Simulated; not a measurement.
# GaAs (Imm2) in the unnamed code: settings compared

One crystal, GaAs, is run at these levels: PBEsol, PBEsol+D3(BJ); tasks: single point, relaxation of cell and atoms.

Program: the unnamed code. These are calculated values, not measurements. Logs are shortened: lines on timing, memory, paths and dates and some standing lists are left out, and cuts for length are marked.

**1. The cell of the first run**

It takes space group Imm2 (No. 44, orthorhombic). Conventional cell: a = 4.956 Å, b = 5.263 Å, c = 2.970 Å, α = 90.00°, β = 90.00°, γ = 90.00°. As (site symmetry mm2) has 4 Ga at 2.67 to 2.69 Å and 2 As at 2.97 Å as nearest neighbours. Ga (site symmetry mm2) has 4 As at 2.67 to 2.69 Å and 2 Ga at 2.97 Å as nearest neighbours.

Measurements of this composition are mostly on another form, of space group No. 216.

**2. Single point, PBEsol (the cell as VASP's run set it)**

input.yaml

```yaml
crystal:
  lattice:
    - [3.9078545, 0.0, 0.0]
    - [-2.779496707, 2.7469482793, 0.0]
    - [-0.3632670812, -1.4560022364, 3.6082435212]
  atoms:
    - { symbol: As, position: [0.952416, 0.952416, 0.0] }
    - { symbol: Ga, position: [0.602063, 0.102063, 0.5] }
kpoints:
  mp_grid: { grid: [10, 10, 10] }
scf:
  occupations: { method: gaussian, width: 0.02 }
hamiltonian:
  xc: pbesol
  pseudopotentials: { kind: all_electron, lapw: { basis_error: 0.001 } }
output:
  forces: true
  stress: true
  eigenvalues: true
```

Potentials or basis: all-electron LAPW, scalar-relativistic.

Launch:

```sh
$ dft run input.yaml --threads 1 --pin off --max-ram 3072MiB --backend cpu --events-out ev --progress --plain --runs-dir out
```

Log:

```text
Warning: RAYON_NUM_THREADS=1 ignored (pool sized by the plan → 1); use --threads N
LAPW: plane waves up to 8.153 Å⁻¹, error target 1.0e-3 eV per atom; small_component_spin mean_spin; Ga in spheres of 1.350 Å, 21 of its electrons in bands, Dirac shells []; As in spheres of 1.319 Å, 23 of its electrons in bands, Dirac shells [] (how accurate: hamiltonian.pseudopotentials.lapw.basis_error, Limitations)
Engine: dft, x86_64-unknown-linux-gnu
Pseudopotentials: kind: all_electron
Pseudopotential: As, LAPW, valence charge 23, lapw/all_electron/scalar/gaussian/As, Koelling and Harmon's equation, gaussian nucleus
Pseudopotential: Ga, LAPW, valence charge 21, lapw/all_electron/scalar/gaussian/Ga, Koelling and Harmon's equation, gaussian nucleus
Functional definition: PBEsol
  exchange = pbesol_x
  correlation = pbesol_c
Crystal: 2 atoms, lattice volume = 38.733 Å³
Basis set: ecut = 253.2334877106898 eV, 351 PW (Γ), FFT grids on a1+a2, a2, a3, exchange–correlation at level 2
Bands: 27, of which v1, the nominal top of the filled ones, is band 22 counted from 1 (21 counted from 0)
Symmetry: 4 space group operations
Space group: Imm2 (ITA 44), of the structure as read, at distance tolerance 3.4e-5 Å
k-points: 171 of 1000 (time reversal used)
Non-local potential: As, projectors of the file, none
Non-local potential: Ga, projectors of the file, none
Initial density: superposition of atomic densities (chi_scale 0.1, normalization cell, long waves kept (reshape's long-wave potential 0.00 eV rms))
Initial wavefunctions: plane waves of lowest kinetic energy (no species holds an atomic orbital)
Functional: x = pbesol(κ = 0.804, μ = 0.12345679012345678), c = pbesol(β = 0.046)
iter 1 solved again at ethr=3.02e-4 eV; its pass at ethr=1.00e-1 eV (dr2=1.33e-1 eV) is discarded
SCF iter   1: F=—  HF=-114340.951987 eV  |F-HF|=—  |Δ(HF+E_count)|=         —  Δρ=1.65e-2  dr2=1.33e-1  ethr=3.02e-4  ⟨swp⟩=2.9  Hψ=29807  notcnv=0
preconditioner: auto → none  [insulator: Δε(μ)=0.020 eV  Ē_g=15.655 eV  σ=0.020 eV  W_gap=0.51  n_scr=16 (ndim 8)  ℏωp=25.3 eV  f_vac=0.000  D(μ)=1.10/eV (n_scr^D=4)  ε∞_Penn≈3.6]
SCF iter   2: F=—  HF=-114340.895384 eV  |F-HF|=—  |Δ(HF+E_count)|=   5.66e-2  Δρ=7.34e-3  dr2=2.33e-2  ethr=3.02e-4  ⟨swp⟩=3.0  Hψ=14680  notcnv=0
SCF iter   3: F=—  HF=-114340.881113 eV  |F-HF|=—  |Δ(HF+E_count)|=   1.43e-2  Δρ=4.07e-3  dr2=5.34e-3  ethr=5.30e-5  ⟨swp⟩=2.1  Hψ=14212  notcnv=0
SCF iter   4: F=—  HF=-114340.879608 eV  |F-HF|=—  |Δ(HF+E_count)|=         —  Δρ=1.59e-3  dr2=6.71e-4  ethr=1.21e-5  ⟨swp⟩=2.0  Hψ=13571  notcnv=0
the basis was enlarged: its passes take 64.5 KiB over the memory plan, 1 of 1 planned eigensolver slots
iter 5 solved again at ethr=1.01e-7 eV; its pass at ethr=1.52e-6 eV (dr2=4.46e-5 eV) is discarded
SCF iter   5: F=—  HF=-114340.879377 eV  |F-HF|=—  |Δ(HF+E_count)|=   2.31e-4  Δρ=3.97e-4  dr2=4.46e-5  ethr=1.01e-7  ⟨swp⟩=2.0  Hψ=22762  notcnv=0
SCF iter   6: F=—  HF=-114340.879378 eV  |F-HF|=—  |Δ(HF+E_count)|=   7.50e-7  Δρ=6.59e-5  dr2=1.41e-6  ethr=1.01e-7  ⟨swp⟩=2.0  Hψ=13349  notcnv=0
SCF iter   7: F=-114340.879378 eV  HF=-114340.879378 eV  |F-HF|=8.33e-8  |Δ(HF+E_count)|=   3.97e-9  Δρ=1.10e-5  dr2=8.86e-8  ethr=3.20e-9  ⟨swp⟩=2.0  Hψ=13349  notcnv=0
SCF 1 converged in 7 iterations: F = -114340.879378 eV  dr2 = 8.86e-8
SCF converged after 7 iterations
Free energy (F): -114340.879378 eV
Harris-Foulkes:  -114340.879378 eV  (|F-HF|=8.33e-8)
Internal energy: -114340.878980 eV  (E = F + TS)
E sigma→0 (E₀):  -114340.879179 eV
Entropy (-TS):   -0.000399 eV (-0.199 meV/atom)
Fermi energy:    11.804521 eV
--- Per-component energies (eV) ---
  E_band       = -2022.633776
  E_kinetic    = 116737.740574
  E_xc         = -4256.658497
  E_electrostatic = -226821.961056  (all electrons and nuclei)
  E_smearing   = -0.000399  (= −TS)
  E_closure    = 0.000000  (closes the sum)
  E_atoms      = -114332.430773  (free atoms, spherical and without spin; not in F)
  Σ components = -114340.879378   (vs F -114340.879378, Δ=0.00e0)
  Basis errors (estimates in eV, not in F): energy 3.5e-4 per atom: plane waves 3.2e-4 (1.8e-4 summed), levels above the bands 0.0e0, relativity 9.1e-9, radial functions 3.1e-5, core shells 1.3e-10; eigenvalues (radial functions only) 5.1e-6; not estimated: angular momenta, meshes, grids; target (lapw.basis_error) 1.0e-3; muffin-tin radii Ga 1.350 Å, As 1.319 Å
--- Forces (eV/Å), atoms counted from 1 ---
  atom   1  As    -0.00550664    -0.01340574    -0.00000000
  atom   2  Ga     0.00550592     0.01340398     0.00000000
  max |Σ_I F_I| component: 1.75e-6 eV/Å
--- Stress (GPa, compression-positive) ---
       -3.821844       0.142249      -0.620093
        0.142249      -3.533975       0.254714
       -0.620093       0.254714      -3.799568
  P = ⅓ Tr σ = -3.7185 GPa (-37.185 kbar)
--- Band table (eV; the first three rows and the last of 171) ---
  k-point 0: bands = ["-173.1021", "-131.5834", "-116.6970", "-116.6525", "-116.6381", "-82.5071", "-82.4818", "-82.4685", "-23.9443", "-23.9143", "-23.9019", "-23.8802", "-23.8774", "-3.1887", "-3.0449", "-3.0350", "-3.0010", "-2.9841", "-1.5985", "8.7780", "9.5358", "9.8915", "15.7517", "16.1097", "19.4279", "20.4045", "21.0429"]
  k-point 1: bands = ["-173.1021", "-131.5834", "-116.6970", "-116.6525", "-116.6381", "-82.5071", "-82.4818", "-82.4685", "-23.9443", "-23.9142", "-23.9019", "-23.8802", "-23.8772", "-3.1862", "-3.0426", "-3.0382", "-3.0009", "-2.9835", "-1.5064", "7.5965", "9.8311", "10.6837", "16.0249", "16.2343", "18.6776", "19.8323", "21.0964"]
  k-point 2: bands = ["-173.1021", "-131.5834", "-116.6970", "-116.6525", "-116.6381", "-82.5071", "-82.4818", "-82.4685", "-23.9443", "-23.9141", "-23.9018", "-23.8804", "-23.8768", "-3.1806", "-3.0467", "-3.0365", "-3.0012", "-2.9816", "-1.2365", "6.0711", "10.1480", "11.7052", "15.7799", "17.0232", "17.7784", "18.9726", "20.7471"]
  k-point 170: bands = ["-173.1021", "-131.5834", "-116.6970", "-116.6525", "-116.6381", "-82.5071", "-82.4818", "-82.4686", "-23.9442", "-23.9135", "-23.9011", "-23.8819", "-23.8737", "-3.2237", "-3.1713", "-2.9901", "-2.9834", "-2.9715", "1.1381", "5.9187", "6.1498", "6.4211", "14.6513", "18.0128", "22.5186", "22.9039", "24.7168"]
```

It took 78 s on 1 thread of Intel Xeon at 2.70GHz, shared host; peak memory 0.54 GiB.

What came out:

| Item | Value |
| --- | --- |
| Free energy | -114340.8794 eV |
| Pressure | -3.7 GPa |
| Largest force | 0.014 eV/Å |
| Band gap on the k mesh | none (metal or under the smearing width) |

Forces in eV/Å, atoms in the order of the input:
```
As  -0.006 -0.013  0.000
Ga   0.006  0.013  0.000
```

Stress tensor (GPa, compression positive):
```
-3.82  0.14 -0.62
 0.14 -3.53  0.25
-0.62  0.25 -3.80
```

**3. Relaxation of cell and atoms, PBEsol+D3(BJ) (the cell as VASP's run set it)**

Edit input.yaml of step 2 so:

```diff
@@ -11,5 +11,6 @@
 scf:
-  occupations: { method: gaussian, width: 0.02 }
+  occupations: { method: fermi_dirac, width: 0.1 }
 hamiltonian:
   xc: pbesol
+  dispersion: d3bj
   pseudopotentials: { kind: all_electron, lapw: { basis_error: 0.001 } }
@@ -18,2 +19,5 @@
   stress: true
-  eigenvalues: true
+relax:
+  f_tol: 0.005
+  max_steps: 60
+  cell: {}
```

Potentials or basis: all-electron LAPW, scalar-relativistic.

Launch:

```sh
$ dft run input.yaml --threads 1 --pin off --max-ram 3072MiB --backend cpu --events-out ev --progress --plain --runs-dir out
```

Run time: 8 min. Hardware: 1 thread of Intel Xeon at 2.70GHz, shared host; peak memory 0.59 GiB.

It converged, with:

```
Free energy                            : -114341.6891 eV
Relaxed volume                         : 17.54 Å³/atom
Relaxed cell                           : a = 3.805 Å, b = 3.805 Å, c = 3.805 Å, α = 97.82°, β = 97.77°, γ = 136.78°
Space group after relaxing (to 0.05 Å) : I-4m2 (No. 119)
Energy gained by relaxing              : 48.5 meV/atom
Ionic steps                            : 8
Pressure after relaxing                : 0.0 GPa
```

The path:
| step | energy change (eV) | largest force (eV/Å) | volume (Å³) |
| --- | --- | --- | --- |
| 1 | 0.0000 | 0.0214 | 38.73 |
| 2 | -0.0827 | 0.0106 | 34.57 |
| 3 | -0.0861 | 0.0323 | 35.15 |
| 4 | -0.0888 | 0.0483 | 35.19 |
| 5 | -0.0964 | 0.0220 | 35.09 |
| 6 | -0.0968 | 0.0003 | 35.09 |
| 7 | -0.0969 | 0.0006 | 35.09 |
| 8 | -0.0969 | 0.0006 | 35.09 |

Final structure:
```cif
data_structure
_symmetry_space_group_name_H-M 'P 1'
_symmetry_Int_Tables_number 1
_cell_length_a 3.8054
_cell_length_b 3.8054
_cell_length_c 3.8054
_cell_angle_alpha 97.820
_cell_angle_beta 97.774
_cell_angle_gamma 136.775
_cell_volume 35.09
loop_
_atom_site_label
_atom_site_type_symbol
_atom_site_fract_x
_atom_site_fract_y
_atom_site_fract_z
_atom_site_occupancy
As1 As 0.90274 0.90274 0.00000 1
Ga1 Ga 0.65174 0.15174 0.50000 1
```
